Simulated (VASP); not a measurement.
Crystal: BaBrF.

```xyz
6
Lattice="4.5080 0.0000 0.0000 0.0000 4.5080 0.0000 0.0000 0.0000 7.4410" Properties=species:S:1:pos:R:3 pbc="T T T"
Ba    0.0000    2.2540    6.0190
Ba    2.2540    0.0000    1.4220
Br    0.0000    2.2540    2.6066
Br    2.2540    0.0000    4.8344
F     2.2540    2.2540    0.0000
F     0.0000    0.0000    0.0000
```

```yaml
Program: VASP 6.6.1
Task: single point
Functional: PBE
Potentials_or_basis: VASP PAW PBE potentials, release 64 (Ba_sv, Br, F)
Cutoff: 520 eV
k_mesh: 6 × 6 × 4
Occupations: fermi-dirac, width 0.05 eV
Spin: no spin polarisation
```

On this cell: pressure 2.2 GPa; largest force 0.180 eV/Å; band gap on the k mesh 4.88 eV, direct.

The same run follows on a disturbed copy (atoms moved at random, drawn with an rms of 0.05 Å):

```
Ba Br F
1.0
     4.50800    0.00000    0.00000
     0.00000    4.50800    0.00000
     0.00000    0.00000    7.44100
Ba Br F
2 2 2
Direct
  0.99408 0.50135 0.80663
  0.48884 0.00487 0.18929
  0.00069 0.51137 0.35250
  0.49461 0.99480 0.64741
  0.48349 0.49941 0.00807
  0.00550 0.00049 0.99581
```

What does the disturbed cell give?

The energy moves by +4.4 meV/atom; pressure 2.3 GPa; largest force 0.366 eV/Å; band gap on the k mesh 4.84 eV, direct.

Forces on the atoms (eV/Å):
```
Ba  -0.051 -0.040 -0.098
Ba   0.207 -0.044  0.298
Br  -0.109 -0.095  0.026
Br   0.024  0.086  0.013
F    0.176  0.067 -0.255
F   -0.247  0.025  0.015
```

Stress tensor (GPa, compression positive):
```
 2.19  0.02  0.11
 0.02  2.33 -0.17
 0.11 -0.17  2.26
```

Caveats: spin-orbit coupling is left out, which moves the levels of the heavy elements.

A k mesh can miss the band edges.

Cost: of two timed runs behind this (PBE single point; inputs of 6 atoms), the shorter took 1.8 min of wall time and the longer 4.8 min, on one MPI rank of Intel Xeon Platinum 8375C (Ice Lake). Launch command: `mpirun -np 1 vasp_std > vasp.out`. The hosts were shared, so the times are rough.
